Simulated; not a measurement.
Crystal: CrN.

```
Cr N
1.0
     2.93230    0.00000    0.00000
     0.00000    2.93230    0.00000
     0.00000    0.00000    4.13465
Cr N
2 2
Direct
  0.50000 0.00000 0.26988
  0.00000 0.50000 0.73012
  0.00000 0.50000 0.23500
  0.50000 0.00000 0.76501
```

The cell is a database's computed one.

Alike in all runs: program unnamed; functional PBEsol; potentials or basis built-in PAW; cutoff 420 eV (not typed: the program's choice for these potentials); k mesh 8 × 8 × 6; occupations fermi-dirac, width 0.05 eV.

Starts and where they ended:

```csv
start,free energy over the lowest (meV/atom),net moment (μB),site or absolute moments (μB),gap
"collinear spin, program default start; fixed moment 0",98.0,0.00,-,-
"collinear spin, ferromagnetic start of up to 0.75 μB; fixed moment 1.5",73.0,1.50,Cr +0.70; N -0.05,-
"collinear spin, ferromagnetic start of up to 4.5 μB; fixed moment 9",1797.0,9.00,Cr +2.94; N +0.71,-
"collinear spin, ferromagnetic start of up to 1.5 μB; fixed moment 3",21.6,3.00,Cr +1.36; N -0.07,-
"collinear spin, ferromagnetic start of up to 2.25 μB; fixed moment 4.5",0.0,4.50,Cr +1.94; N -0.04,-
"collinear spin, ferromagnetic start of up to 3.75 μB; fixed moment 7.5",808.4,7.50,Cr +2.68; N +0.39,-
"collinear spin, ferromagnetic start of up to 6 μB; fixed moment 12",4301.6,12.00,Cr +3.44; N +1.36,-
"collinear spin, ferromagnetic start of up to 3 μB; fixed moment 6",116.2,6.00,Cr +2.43; N +0.04,-
```

All polarised runs hold their moment fixed, so the table maps the energy against it. A still lower state may exist.

Caveats: the cell is far from rest, so the order of the states can change on relaxing; the total moment is fixed, so each spin has its own Fermi level; forces of over 1 eV/Å show positions far from the minimum, so gaps and moduli don't describe the material at rest (some runs).

Timing: 8 timed runs behind this (PBEsol single point; inputs of 4 atoms) took 2.4 to 4.8 s of wall time each (median 3.5 s), on 2 threads of Intel Xeon Platinum 8259CL (Skylake/Cascade Lake). Launch command: `dft run input.yaml --threads 2 --pin off --max-ram 5632MiB --backend cpu --events-out ev --progress --plain --runs-dir out`. The hosts were shared, and the program was a development build.
